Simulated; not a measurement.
SCF log, TiO

TiO is taken as an experimental structure (space group Fm-3m, primitive cell doubled), 4 atoms in the cell. The computed pressure is over 10 GPa in size, so the cell is far from the computed equilibrium volume (the chosen U may not suit it). Source: COD entry 1536851, which need not be the ambient phase.

These are results of DFT, PBEsol+U, PAW, plane waves, scalar-relativistic, not measurements.

The input:

```yaml
crystal:
  lattice:
    - [0.0, -2.1465, -2.1465]
    - [-4.293, -2.1465, -2.1465]
    - [0.0, 2.1465, -2.1465]
  atoms:
    - { symbol: Ti, position: [0.0, 0.0, 0.0], spin: 1.0 }
    - { symbol: Ti, position: [0.0, 0.5, 0.5], spin: -1.0 }
    - { symbol: O, position: [0.5, 0.0, 0.5] }
    - { symbol: O, position: [0.5, 0.5, 0.0] }
  symmetry: { detect: false, time_reversal: true }
magnetization:
  spin_polarized: true
hamiltonian:
  xc: pbesol
  pseudopotentials: { kind: paw }
  hubbard:
    sites:
      - { site: 0, l: d, u_eff: 4.5, starting_ns: [{ spin: up, occupation_matrix: s0up }, { spin: down, occupation_matrix: s0down }] }
      - { site: 1, l: d, u_eff: 4.5, starting_ns: [{ spin: up, occupation_matrix: s1up }, { spin: down, occupation_matrix: s1down }] }
    occupation_matrices:
      s0up:
        matrix:
          - [0.467242, -0.099585, -0.315492, -0.205391, 0.31191]
          - [-0.099585, 0.021226, 0.067242, 0.043776, -0.066478]
          - [-0.315492, 0.067242, 0.213029, 0.138685, -0.210609]
          - [-0.205391, 0.043776, 0.138685, 0.090287, -0.13711]
          - [0.31191, -0.066478, -0.210609, -0.13711, 0.208219]
      s0down:
        matrix:
          - [1.0e-06, 0.0, 0.0, 0.0, 0.0]
          - [0.0, 1.0e-06, 0.0, 0.0, 0.0]
          - [0.0, 0.0, 1.0e-06, 0.0, 0.0]
          - [0.0, 0.0, 0.0, 1.0e-06, 0.0]
          - [0.0, 0.0, 0.0, 0.0, 1.0e-06]
      s1down:
        matrix:
          - [0.738679, 0.099331, 0.145195, 0.166281, -0.366652]
          - [0.099331, 0.154585, -0.059931, -0.288943, -0.183688]
          - [0.145195, -0.059931, 0.073243, 0.207826, 0.003536]
          - [0.166281, -0.288943, 0.207826, 0.723629, 0.213683]
          - [-0.366652, -0.183688, 0.003536, 0.213683, 0.309865]
      s1up:
        matrix:
          - [1.0e-06, 0.0, 0.0, 0.0, 0.0]
          - [0.0, 1.0e-06, 0.0, 0.0, 0.0]
          - [0.0, 0.0, 1.0e-06, 0.0, 0.0]
          - [0.0, 0.0, 0.0, 1.0e-06, 0.0]
          - [0.0, 0.0, 0.0, 0.0, 1.0e-06]
basis:
  ecutwfc: 420
kpoints:
  mp_grid: { grid: [8, 5, 7] }
scf:
  occupations: { method: gaussian, width: 0.05 }
  lower_state_search: "off"
  max_iter: 200
output:
  forces: true
  stress: true
```

What the program printed (shortened):

```
Ti: projections on atomic orbitals take those of the free atom [Ne] 3s2 3p6 3d2 4s2, of charge +0.00 (hamiltonian.pseudopotentials.projection_atoms); the dataset's partial waves leave at most 4.1e-7 of an orbital's norm unspanned inside its sphere
O: projections on atomic orbitals take those of the free atom [He] 2s2 2p4, of charge +0.00 (hamiltonian.pseudopotentials.projection_atoms); the dataset's partial waves leave at most 1.9e-8 of an orbital's norm unspanned inside its sphere
Pseudopotentials: kind: paw
Pseudopotential: Ti, paw, valence charge 12, recommended cutoff 420 eV (normal), Ti.paw
Pseudopotential: O, paw, valence charge 6, recommended cutoff 420 eV (normal), O.paw
Functional definition: PBEsol
Crystal: 4 atoms, lattice volume = 39.560 Å³
Basis set: ecut = 420 eV, 775 PW (Γ), exchange–correlation on 48×72×48 points (8 copies of the dense FFT grid, shifted against one another)
Bands: 23, of which v1, the nominal top of the filled ones, is band 18 counted from 1 (17 counted from 0)
Symmetry: 1 space group operations
k-points: 141 of 280 (time reversal used)
Non-local potential: Ti, projectors of the file, l = 0: 3, l = 1: 2, l = 2: 3, l = 3: 1
Non-local potential: O, projectors of the file, l = 0: 2, l = 1: 2, l = 2: 1
PAW frozen core: Ti, regenerated for the run's functional, and the local potential with it (the file was generated under x = pbe(κ = 0.804, μ = 0.2195149727645171), c = pbe(β = 0.06672455060314922))
PAW frozen core: O, regenerated for the run's functional, and the local potential with it (the file was generated under x = pbe(κ = 0.804, μ = 0.2195149727645171), c = pbe(β = 0.06672455060314922))
Initial density: superposition of atomic densities (chi_scale 0.1, normalization cell, long waves kept (reshape's long-wave potential 0.00 eV rms))
Starting moments: Σ|m| = 2 μB on 2 of 4 sites
Initial wavefunctions: pseudopotential atomic-orbital guess
Functional: x = pbesol(κ = 0.804, μ = 0.12345679012345678), c = pbesol(β = 0.046)
SCF iter   1: F=—  HF=-6063.230214 eV  |F-HF|=—  |Δ(HF+E_count)|=         —  Δρ=9.10e-2 (↑5.30e-2 ↓9.10e-2)  dr2=4.56e0  dr2_m=7.92e-1  M=-0.784 μB ∫|m|=2.794 μB  β_m=1.00  ethr=3.10e-3  ⟨swp⟩=4.5  Hψ=24523  notcnv=0
preconditioner: auto → Kerker (q_TF=auto, 2.686 Å⁻¹)  [metal: Δε(μ)=0.001 eV  Ē_g=10.448 eV  σ=0.050 eV  W_gap=0.01  n_scr=14 (ndim 8)  ℏωp=26.4 eV  f_vac=0.000  D(μ)=1.94/eV (n_scr^D=20)]
spin=Collinear: Kerker preconditioning applied to the charge; magnetization (m = ρ↑ − ρ↓) channel mixes plain (no charge-response kernel on spin).
SCF iter   2: F=—  HF=-6062.885583 eV  |F-HF|=—  |Δ(HF+E_count)|=   3.45e-1  Δρ=3.58e-2 (↑3.20e-2 ↓3.58e-2)  dr2=1.11e0  dr2_m=2.97e-2  M=-0.684 μB ∫|m|=2.906 μB  β_m=1.00  ethr=3.10e-3  ⟨swp⟩=2.1  Hψ=13807  notcnv=0  defer=208
SCF iter   3: F=—  HF=-6063.651772 eV  |F-HF|=—  |Δ(HF+E_count)|=   7.66e-1  Δρ=2.15e-2 (↑2.15e-2 ↓1.94e-2)  dr2=3.44e-1  dr2_m=4.96e-2  M=-0.331 μB ∫|m|=2.881 μB  β_m=0.30  ethr=3.09e-3  ⟨swp⟩=3.4  Hψ=11612  notcnv=0  defer=211
SCF iter   4: F=—  HF=-6064.344103 eV  |F-HF|=—  |Δ(HF+E_count)|=   6.92e-1  Δρ=1.65e-2 (↑1.65e-2 ↓1.39e-2)  dr2=1.09e-1  dr2_m=4.19e-2  M=-0.308 μB ∫|m|=2.922 μB  β_m=0.30  ethr=9.55e-4  ⟨swp⟩=2.5  Hψ=10724  notcnv=0  defer=198
SCF iter   5: F=—  HF=-6064.888840 eV  |F-HF|=—  |Δ(HF+E_count)|=   5.45e-1  Δρ=1.41e-2 (↑1.41e-2 ↓1.32e-2)  dr2=3.16e-2  dr2_m=4.77e-2  M=-0.314 μB ∫|m|=2.955 μB  β_m=0.30  ethr=3.04e-4  ⟨swp⟩=3.8  Hψ=13803  notcnv=0  defer=194
SCF iter   6: F=—  HF=-6065.410256 eV  |F-HF|=—  |Δ(HF+E_count)|=   5.21e-1  Δρ=2.45e-2 (↑2.45e-2 ↓2.13e-2)  dr2=3.99e-1  dr2_m=1.23e-1  M=-0.003 μB ∫|m|=3.027 μB  β_m=0.30  ethr=8.77e-5  ⟨swp⟩=3.2  Hψ=15091  notcnv=0  defer=197
SCF iter   7: F=—  HF=-6065.848682 eV  |F-HF|=—  |Δ(HF+E_count)|=   4.38e-1  Δρ=1.95e-2 (↑1.95e-2 ↓1.52e-2)  dr2=9.86e-2  dr2_m=9.09e-2  M=0.003 μB ∫|m|=3.136 μB  β_m=0.30  ethr=8.77e-5  ⟨swp⟩=3.3  Hψ=15715  notcnv=0  defer=226
SCF iter   8: F=—  HF=-6066.251946 eV  |F-HF|=—  |Δ(HF+E_count)|=   4.03e-1  Δρ=1.97e-2 (↑1.97e-2 ↓1.63e-2)  dr2=7.51e-2  dr2_m=9.26e-2  M=0.051 μB ∫|m|=3.259 μB  β_m=0.30  ethr=8.77e-5  ⟨swp⟩=2.8  Hψ=13714  notcnv=0  defer=248
[... 36 iterations left out ...]
SCF iter  45: F=—  HF=-6067.651686 eV  |F-HF|=—  |Δ(HF+E_count)|=   5.64e-5  Δρ=4.47e-5 (↑4.38e-5 ↓4.47e-5)  dr2=9.26e-7  dr2_m=2.86e-7  M=0.000 μB ∫|m|=3.528 μB  β_m=1.00  ethr=4.01e-9  ⟨swp⟩=3.1  Hψ=14450  notcnv=0  defer=282
SCF iter  46: F=—  HF=-6067.651719 eV  |F-HF|=—  |Δ(HF+E_count)|=   3.35e-5  Δρ=4.43e-5 (↑4.43e-5 ↓3.85e-5)  dr2=7.58e-7  dr2_m=2.49e-7  M=0.000 μB ∫|m|=3.528 μB  β_m=0.30  ethr=2.57e-9  ⟨swp⟩=3.0  Hψ=14688  notcnv=0  defer=282
SCF iter  47: F=—  HF=-6067.651741 eV  |F-HF|=—  |Δ(HF+E_count)|=   2.21e-5  Δρ=3.10e-5 (↑2.80e-5 ↓3.10e-5)  dr2=3.35e-7  dr2_m=1.35e-7  M=0.000 μB ∫|m|=3.528 μB  β_m=1.00  ethr=2.10e-9  ⟨swp⟩=3.0  Hψ=14203  notcnv=0  defer=282
SCF iter  48: F=—  HF=-6067.651759 eV  |F-HF|=—  |Δ(HF+E_count)|=   1.77e-5  Δρ=3.66e-5 (↑2.40e-5 ↓3.66e-5)  dr2=5.26e-7  dr2_m=1.44e-7  M=0.000 μB ∫|m|=3.527 μB  β_m=1.00  ethr=9.32e-10  ⟨swp⟩=3.1  Hψ=16287  notcnv=0  defer=282
SCF iter  49: F=—  HF=-6067.651764 eV  |F-HF|=—  |Δ(HF+E_count)|=   4.87e-6  Δρ=2.04e-5 (↑2.04e-5 ↓9.58e-6)  dr2=1.29e-7  dr2_m=3.80e-8  M=0.000 μB ∫|m|=3.527 μB  β_m=1.00  ethr=9.32e-10  ⟨swp⟩=3.0  Hψ=14127  notcnv=0  defer=282
SCF iter  50: F=—  HF=-6067.651765 eV  |F-HF|=—  |Δ(HF+E_count)|=   1.12e-6  Δρ=3.26e-5 (↑1.82e-5 ↓3.26e-5)  dr2=3.47e-7  dr2_m=1.08e-7  M=0.000 μB ∫|m|=3.527 μB  β_m=1.00  ethr=2.78e-10  ⟨swp⟩=5.2  Hψ=24558  notcnv=0  recentre
SCF iter  51: F=—  HF=-6067.651766 eV  |F-HF|=—  |Δ(HF+E_count)|=   1.05e-6  Δρ=1.69e-5 (↑1.69e-5 ↓1.33e-5)  dr2=2.30e-7  dr2_m=1.19e-8  M=0.000 μB ∫|m|=3.527 μB  β_m=0.91  ethr=3.58e-10  ⟨swp⟩=3.0  Hψ=13245  notcnv=0  defer=282
iter 52 met the thresholds in force, and the SCF goes on: an eigenvalue changes by 0.08 meV, over its tolerance of 0.07 meV (output.eigenvalues, Limitations)
SCF iter  52: F=-6067.651767 eV  HF=-6067.651767 eV  |F-HF|=3.21e-9  |Δ(HF+E_count)|=   5.48e-7  Δρ=5.69e-6 (↑5.69e-6 ↓3.78e-6)  dr2=1.86e-8  dr2_m=2.92e-9  M=0.000 μB ∫|m|=3.527 μB  β_m=0.95  ethr=2.78e-10  ⟨swp⟩=2.1  Hψ=25463  notcnv=0
iter 53 met the thresholds in force, and the SCF goes on: an eigenvalue changes by 0.15 meV, over its tolerance of 0.06 meV (output.eigenvalues, Limitations)
SCF iter  53: F=-6067.651767 eV  HF=-6067.651767 eV  |F-HF|=9.92e-9  |Δ(HF+E_count)|=   1.91e-8  Δρ=4.70e-6 (↑4.70e-6 ↓2.78e-6)  dr2=8.09e-9  dr2_m=2.01e-9  M=0.000 μB ∫|m|=3.527 μB  β_m=1.00  ethr=5.16e-11  ⟨swp⟩=1.9  Hψ=22788  notcnv=0
Mixer restart at iter 53: flushing history
SCF iter  54: F=-6067.651767 eV  HF=-6067.651767 eV  |F-HF|=2.65e-8  |Δ(HF+E_count)|=   2.60e-8  Δρ=5.01e-6 (↑4.80e-6 ↓5.01e-6)  dr2=3.10e-8  dr2_m=5.18e-10  M=0.000 μB ∫|m|=3.527 μB  ethr=2.25e-11  ⟨swp⟩=1.9  Hψ=20555  notcnv=0
WARN: hamiltonian.hubbard: on 2 of 4 specified blocks the occupation matrix of this SCF's result fails the test of the specified filling. At site 0 ↑ (sites count from 0 in the list of atoms of the cell that this SCF solves) the least filled combination of the orbitals specified full has occupation 0.532, and the fullest combination of the orbitals specified empty has occupation 0.953; the filling counts as kept where the first is at least 0.75 and exceeds the second by more than 0.25. The same holds at site 1 ↓. [...]
SCF 1 converged in 54 iterations: F = -6067.651767 eV  dr2 = 3.10e-8
  greatest PAW one-centre occupation: 0.999 electrons in one spin orbital (limit 2), on the Ti atom at site 0 (counted from 0), in its partial waves of l = 0
SCF converged after 54 iterations
an eigenvalue changed by more than its tolerance at an iteration that met the thresholds in force, so the SCF went on 2 times, its first undamped step at iteration 53: the last check found none over its tolerance
Magnetization: 0.0000 μB (18.0000 up, 18.0000 down)
Absolute magnetization: 3.5306 μB (∫|ρ↑−ρ↓|, with the PAW one-centre terms)
Spin contamination: 1.8003 ħ² per cell (⟨S²⟩ above its minimum at these occupations)
Per-site moments (μB) at R_I (Å): [(1.2693, 0.8854), (-1.2693, 0.8854), (0.0024, 0.8854), (-0.0024, 0.8854)]
Free energy (F): -6067.651767 eV
Harris-Foulkes:  -6067.651767 eV  (|F-HF|=2.65e-8)
Internal energy: -6067.651767 eV  (E = F + TS)
E sigma→0 (E₀):  -6067.651767 eV
Fermi energy:    16.659344 eV
--- Per-component energies (eV) ---
  E_band       = -191.210513
  E_kinetic    = 908.932862
  E_local      = -1859.888193  (includes V_loc(G=0)·N_el)
  E_nonlocal   = 124.784885
  E_hartree    = 747.126060
  E_xc         = -342.590819
  E_vxc        = -434.738684  (∫ρ·V_xc dr)
  E_hubbard    = 3.917716  (on-site DFT+U / exact-exchange correction)
  E_vhub       = -4.462600  (the Hubbard potential's part of the band-sum identity)
  E_paw        = -2355.789739  (= ΣΔE_a)
  E_vpaw       = -420.097777  (= ΣTr[D̂ρ^β])
  E_aug_tail   = 0.005160  (compensation charges beyond the density's cutoff)
  E_ewald      = -3294.499044
  E_core_change = 0.349344  (= ΣΔE_core)
  E_smearing   = -0.000000  (= −TS)
  E_closure    = -0.000000  (closes the sum)
  Σ components = -6067.651767   (vs F -6067.651767, Δ=0.00e0)
--- Specified on-site occupations, and those of the state reported ---
  electrons in the specified blocks: 3.0000 specified, 5.4658 found
  site 0 (l=d) ↑: largest change of an orbital's occupation 0.9532; electrons 1.0000 specified, 2.2587 found; spectral distance 0.9500
  site 1 (l=d) ↓: largest change of an orbital's occupation 0.8958; electrons 2.0000 specified, 2.2587 found; spectral distance 0.2410
  site 1 (l=d) ↑: largest change of an orbital's occupation 0.1326; electrons 0.0000 specified, 0.4742 found; spectral distance 0.2231
  site 0 (l=d) ↓: largest change of an orbital's occupation 0.1325; electrons 0.0000 specified, 0.4742 found; spectral distance 0.2231
--- Forces (eV/Å), atoms counted from 1 ---
  atom   1  Ti    -0.00000003    -0.00000000     0.00000002
  atom   2  Ti     0.00000002    -0.00000000    -0.00000001
  atom   3  O      0.00000000     0.00000000    -0.00000000
  atom   4  O     -0.00000000    -0.00000000     0.00000000
  max |Σ_I F_I| component: 7.95e-9 eV/Å
--- Stress (GPa, compression-positive) ---
       27.053548      -0.000892      -1.037890
       -0.000851      20.656669      -0.001449
       -1.037822      -0.001430      21.798012
  P = ⅓ Tr σ = 23.1694 GPa (231.694 kbar)
```

Among 16 converged runs of this cell from various starts and settings, this end is 3.0 meV/atom above the lowest found (antiferromagnetic, site moments Ti1 1.27, Ti2 -1.27, O3 0.00, O4 0.00 μB, total 0.00 μB per cell, a gap of 0.98 eV on the k-mesh).

A static U favours moments and orbital order; the result depends on U and need not be the measured state. The mesh has less symmetry than the lattice, which lowers the symmetry of the run.

The run took 39 s on 2 threads of Intel(R) Xeon(R) 6975P-C (shared host), peak memory 0.68 GiB.
